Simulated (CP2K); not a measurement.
Set up this calculation in CP2K 2026.2, as the native input.

| Property | Result |
| --- | --- |
| Task | band structure |
| Functional | PBEsol |
| Potentials or basis | POTENTIAL_UZH Sb GTH-PBE-q5, Y GTH-PBE-q11; TZVP-MOLOPT-PBE-GTH basis |
| Density cutoff | 6123 eV |
| k mesh | 8 × 8 × 8 |
| Occupations | fermi-dirac, width 0.01 eV |
| Spin | no spin polarisation |
| SCF solver | diagonalisation with k points |
| Quickstep method | GPW |
| EPS_DEFAULT | 1.0E-9 |
| EPS_SCF | 1.0E-6 |
| MAX_SCF | 100 |
| SCF_GUESS | ATOMIC |
| k points reduced by the point group | yes |
| Mesh centred on Gamma | yes |
| CHOLESKY | OFF |
| EPS_EIGVAL | 1.0E-7 |
| MIXING METHOD | BROYDEN_MIXING |
| MIXING ALPHA | 0.4 |
| NBUFFER | 8 |
| NGRIDS | 5 |
| Basis sets | Sb TZVP-MOLOPT-PBE-GTH-q5, Y TZVP-MOLOPT-PBE-GTH-q11 |
| Potentials | Sb GTH-PBE-q5 of POTENTIAL_UZH, Y GTH-PBE-q11 of POTENTIAL_UZH |
| ADDED_MOS | [13] |
| Points a segment of the path (NPOINTS) | 8 |
| Bands added on the path | 4 |
| REL_CUTOFF (Ry) | 60 Ry |
| MIXING BETA (1/bohr) | 1.5 1/bohr |
| CUTOFF of the grids | 450 Ry |

The system is YSb.

```
Sb Y
1.0
     4.37699    0.00000    0.00000
     2.18850    3.79059    0.00000
     2.18850    1.26353    3.57380
Sb Y
1 1
Direct
  0.00000 0.00000 0.00000
  0.50000 0.50000 0.50000
```

One way to write it, as run:

ysb_bands.inp

```
&GLOBAL
  PROJECT ysb_bands
  RUN_TYPE ENERGY_FORCE
  PRINT_LEVEL LOW
&END GLOBAL
&FORCE_EVAL
  METHOD QS
  STRESS_TENSOR ANALYTICAL
  &DFT
    BASIS_SET_FILE_NAME BASIS_MOLOPT_UZH
    POTENTIAL_FILE_NAME POTENTIAL_UZH
    &MGRID
      CUTOFF 450
      REL_CUTOFF 60
      NGRIDS 5
    &END MGRID
    &QS
      METHOD GPW
      EPS_DEFAULT 1.0E-9
    &END QS
    &KPOINTS
      SCHEME MONKHORST-PACK 8 8 8
      GAMMA_CENTERED T
      SYMMETRY T
      SYMMETRY_BACKEND SPGLIB
    &END KPOINTS
    &SCF
      SCF_GUESS ATOMIC
      EPS_SCF 1.0E-6
      MAX_SCF 100
      ADDED_MOS 13
      CHOLESKY OFF
      EPS_EIGVAL 1.0E-7
      &DIAGONALIZATION ON
        ALGORITHM STANDARD
      &END DIAGONALIZATION
      &MIXING ON
        METHOD BROYDEN_MIXING
        ALPHA 0.4
        BETA 1.5
        NBUFFER 8
      &END MIXING
      &SMEAR ON
        METHOD FERMI_DIRAC
        ELECTRONIC_TEMPERATURE [K] 116.045
      &END SMEAR
    &END SCF
    &XC
      &XC_FUNCTIONAL
        &GGA_X_PBE_SOL
        &END GGA_X_PBE_SOL
        &GGA_C_PBE_SOL
        &END GGA_C_PBE_SOL
      &END XC_FUNCTIONAL
    &END XC
    &PRINT
      &KPOINTS ON
      &END KPOINTS
      &MULLIKEN ON
      &END MULLIKEN
      &MO ON
        ENERGIES T
        OCCUPATION_NUMBERS T
        &EACH
          QS_SCF 0
        &END EACH
        ADD_LAST NUMERIC
      &END MO
      &LOWDIN ON
      &END LOWDIN
      &HIRSHFELD ON
        SHAPE_FUNCTION DENSITY
      &END HIRSHFELD
      &BAND_STRUCTURE
        FILE_NAME bands.bs
        ADDED_MOS 4
        &KPOINT_SET
          UNITS B_VECTOR
          NPOINTS 8
          SPECIAL_POINT GAMMA 0.00000000 0.00000000 0.00000000
          SPECIAL_POINT X 0.50000000 0.00000000 0.50000000
          SPECIAL_POINT W 0.50000000 0.25000000 0.75000000
          SPECIAL_POINT K 0.37500000 0.37500000 0.75000000
          SPECIAL_POINT GAMMA 0.00000000 0.00000000 0.00000000
          SPECIAL_POINT L 0.50000000 0.50000000 0.50000000
          SPECIAL_POINT U 0.62500000 0.25000000 0.62500000
          SPECIAL_POINT W 0.50000000 0.25000000 0.75000000
          SPECIAL_POINT L 0.50000000 0.50000000 0.50000000
          SPECIAL_POINT K 0.37500000 0.37500000 0.75000000
        &END KPOINT_SET
        &KPOINT_SET
          UNITS B_VECTOR
          NPOINTS 8
          SPECIAL_POINT U 0.62500000 0.25000000 0.62500000
          SPECIAL_POINT X 0.50000000 0.00000000 0.50000000
        &END KPOINT_SET
      &END BAND_STRUCTURE
    &END PRINT
  &END DFT
  &SUBSYS
    &CELL
      ABC 4.3769909755 4.3769909756 4.3769909756
      ALPHA_BETA_GAMMA 59.9999999998 59.9999999998 60.0000000000
      PERIODIC XYZ
    &END CELL
    &COORD
      Sb  0.0000000000 0.0000000000 0.0000000000
      Y   4.3769909756 2.5270569180 1.7868990832
    &END COORD
    &KIND Sb
      BASIS_SET TZVP-MOLOPT-PBE-GTH-q5
      POTENTIAL GTH-PBE-q5
    &END KIND
    &KIND Y
      BASIS_SET TZVP-MOLOPT-PBE-GTH-q11
      POTENTIAL GTH-PBE-q11
    &END KIND
    &PRINT
      &ATOMIC_COORDINATES ON
      &END ATOMIC_COORDINATES
      &CELL ON
      &END CELL
    &END PRINT
  &END SUBSYS
  &PRINT
    &FORCES ON
    &END FORCES
    &STRESS_TENSOR ON
    &END STRESS_TENSOR
  &END PRINT
&END FORCE_EVAL
```

Potentials or basis: POTENTIAL_UZH Sb GTH-PBE-q5, Y GTH-PBE-q11; TZVP-MOLOPT-PBE-GTH basis.

Launch:

```bash
$ OMP_NUM_THREADS=1 cp2k.psmp -i ysb_bands.inp -o ysb_bands.out
```

It gave:

```yaml
Pressure: -1.0 GPa
Band_gap_on_the_k_mesh: none (metal or under the smearing width)
Mulliken_charges: Sb -0.86; Y +0.86 e
Hirshfeld_charges: Sb -0.17; Y +0.17 e
```

Caveat: Mulliken charges move with the basis; the potentials were made for another functional, which shifts forces and pressure; spin-orbit coupling is left out, which moves the levels of the heavy elements; the basis of atomic orbitals isn't converged, which shifts pressures, moduli and gaps.

Run time: 69 s on 1 thread of Intel(R) Xeon(R) Platinum 8488C (Sapphire Rapids), on a shared host, peak memory 0.41 GiB.
